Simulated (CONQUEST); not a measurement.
The system is ZrB2.

```xyz
6
Lattice="3.1700 0.0000 0.0000 0.0000 3.5330 0.0000 0.0000 0.0000 5.4906" Properties=species:S:1:pos:R:3 pbc="T T T"
Zr    0.0000    0.0000    0.0000
Zr    1.5850    0.0000    2.7453
B     0.0000    1.7665    1.8302
B     1.5850    1.7665    4.5755
B     0.0000    1.7665    3.6604
B     1.5850    1.7665    0.9151
```

* Program: CONQUEST 1.3
* Task: single point
* Functional: PBE
* Potentials or basis: PseudoDojo NC PBE, DZP, grid cutoff 120 Ha
* k mesh: 8 × 8 × 5
* Occupations: fermi-dirac, width 0.05 eV
* Spin: no spin polarisation

On this cell: pressure 2.3 GPa; largest force 0.013 eV/Å; band gap on the k mesh none (metal or under the smearing width).

The same run follows on a disturbed copy (atoms moved at random, drawn with an rms of 0.05 Å):

```
Zr B
1.0
     3.17000    0.00000    0.00000
     0.00000    3.53300    0.00000
     0.00000    0.00000    5.49060
Zr B
2 4
Direct
  0.02082 0.99126 0.00028
  0.52082 0.99126 0.50028
  0.00271 0.49578 0.32733
  0.50271 0.49578 0.82733
  0.49399 0.51411 0.17107
  0.99399 0.51411 0.67107
```

Task: What changes?

Result: The energy (extrapolated to zero smearing) moves by +28.8 meV/atom; pressure 3.3 GPa; largest force 1.282 eV/Å; band gap on the k mesh none (metal or under the smearing width).

Forces on the atoms (eV/Å):
```
Zr  -0.910  0.717 -0.094
Zr  -0.910  0.717 -0.094
B    0.061  0.025  0.689
B    0.061  0.025  0.689
B    0.851 -0.744 -0.604
B    0.851 -0.744 -0.604
```

Stress tensor (GPa, compression positive):
```
 2.72 -0.80  0.04
-0.80  3.27 -0.09
 0.04 -0.09  3.89
```

Caveats: the box holds several primitive cells, so bands are folded and the points are those of the box's own zone; the basis of atomic orbitals isn't converged, which shifts pressures, moduli and gaps.

Two timed runs behind this (PBE single point) took 1.9 min of wall time each, on one thread of AMD EPYC 9B45 (Zen 5). Launch command: `Conquest`. The hosts were shared with other jobs, which can slow a run.
